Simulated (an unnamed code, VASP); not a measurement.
## Two plane-wave programs on CsH

INCAR

```
SYSTEM = CsH
PREC = Accurate
ENCUT = 520
EDIFF = 1E-6
ISMEAR = 0
SIGMA = 0.1
LREAL = .FALSE.
LASPH = .TRUE.
NELM = 60
ALGO = Fast
ISIF = 2
LWAVE = .FALSE.
LCHARG = .TRUE.
GGA = PE
LELF = .TRUE.
LVHAR = .TRUE.
NBANDS = 12
```

Contents of KPOINTS:

```
regular mesh
0
G
  6 6 6
  0 0 0
```

POSCAR

```
CsH
1.0
    3.8184085400      0.0000000000      0.0000000000
    0.0000000000      3.8184085400      0.0000000000
    0.0000000000      0.0000000000      3.8184085400
Cs H
1 1
Direct
    0.0000000000      0.0000000000      0.0000000000
    0.5000000000      0.5000000000      0.5000000000
```

Input for the unnamed code:

```yaml
crystal:
  lattice:
    - [3.81840854, 0.0, 0.0]
    - [0.0, 3.81840854, 0.0]
    - [0.0, 0.0, 3.81840854]
  atoms:
    - { symbol: Cs, position: [0.0, 0.0, 0.0] }
    - { symbol: H, position: [0.5, 0.5, 0.5] }
basis:
  ecutwfc: 420
kpoints:
  mp_grid: { grid: [6, 6, 6] }
hamiltonian:
  xc: pbe
scf:
  occupations: { method: gaussian, width: 0.1 }
output:
  forces: true
  stress: true
  eigenvalues: true
```

The cell comes from a database or a generator and needn't be the stable form of this composition.

Alike in both runs: task single point; functional PBE; k mesh 6 × 6 × 6; occupations gaussian, width 0.1 eV; no spin polarisation.

```csv
,VASP,unnamed code
version,VASP 6.6.1,unnamed code
potentials or method,"VASP PAW PBE potentials, release 64 (Cs_sv, H)","scalar-relativistic, plane waves, PAW"
plane-wave cutoff (eV),520,420
valence electrons in the cell,10,10
```

```csv
,VASP,unnamed code,unnamed code less VASP
gap on the k mesh at the Fermi level (eV),2.63,2.67,+0.038
least direct gap on the mesh (eV),2.72,2.76,+0.037
pressure (GPa),0.4,0.4,-0.06
```

Caveats: spin-orbit coupling is left out, which moves the levels of the heavy elements. PBE gaps usually lie below the measured ones, often by a third to a half. A k mesh can miss the band edges.

Time and hardware:

- unnamed code: 0.94 s of wall time on 1 thread of an Arm Neoverse V1, started by `dft run input.yaml --threads 1 --pin off --max-ram 2560MiB --backend cpu --events-out ev --progress --plain --runs-dir out`.

Each time is that of a single run on a host shared with other jobs, which can slow it. A time includes anything else that the run computed. The unnamed code was a development build.
